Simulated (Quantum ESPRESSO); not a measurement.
# TiRu under changes of volume

One of the cells (14.425 Å³/atom); the others are scaled copies at fixed shape and fractional positions:

```
Ru Ti
1.0
     3.06700    0.00000    0.00000
     0.00000    3.06700    0.00000
     0.00000    0.00000    3.06700
Ru Ti
1 1
Direct
  0.00000 0.00000 0.00000
  0.50000 0.50000 0.50000
```

```yaml
Program: Quantum ESPRESSO 7.5
Functional: PBE
Potentials_or_basis: SSSP 1.3 efficiency PBE
Cutoff: 816 eV
Density_cutoff: 5987 eV
k_mesh: 9 × 9 × 9
Occupations: fermi-dirac, width 0.05 eV
Spin: no spin polarisation
```

| volume (Å³/atom) | energy over the lowest point (meV/atom) | pressure (GPa) |
| --- | --- | --- |
| 13.559 | ? | ? |
| 13.848 | 29.76 | 13.0 |
| 14.136 | 10.96 | 7.7 |
| 14.425 | 1.34 | 2.8 |
| 14.713 | 0.00 | -1.5 |
| 15.002 | 6.11 | -5.4 |
| 15.290 | 18.91 | -8.9 |

Question: What does the run at 13.559 Å³/atom give?

Answer: Energy over the lowest point 58.79 meV/atom; pressure 19.0 GPa.

Worked out: A Birch-Murnaghan fit of order 3 (a polynomial in V^(-2/3)) to the other rows has its minimum at 14.62 Å³/atom with B0 = V·E''(V) = 217 GPa and B' = 4.3. It gives 58.87 meV/atom at 13.559 Å³/atom, against the run's 58.79, and -dE/dV = 19.2 GPa, against 19.0.

Energies are extrapolated to zero smearing.

Cost: 7 timed runs behind this (PBE single point; inputs of 2 atoms) took 20 to 28 s of wall time each (median 23 s), on one thread of Arm Neoverse V1. Launch command: `OMP_NUM_THREADS=1 pw.x -in pw.in > pw.out`. The hosts were shared with other jobs, which can slow a run.
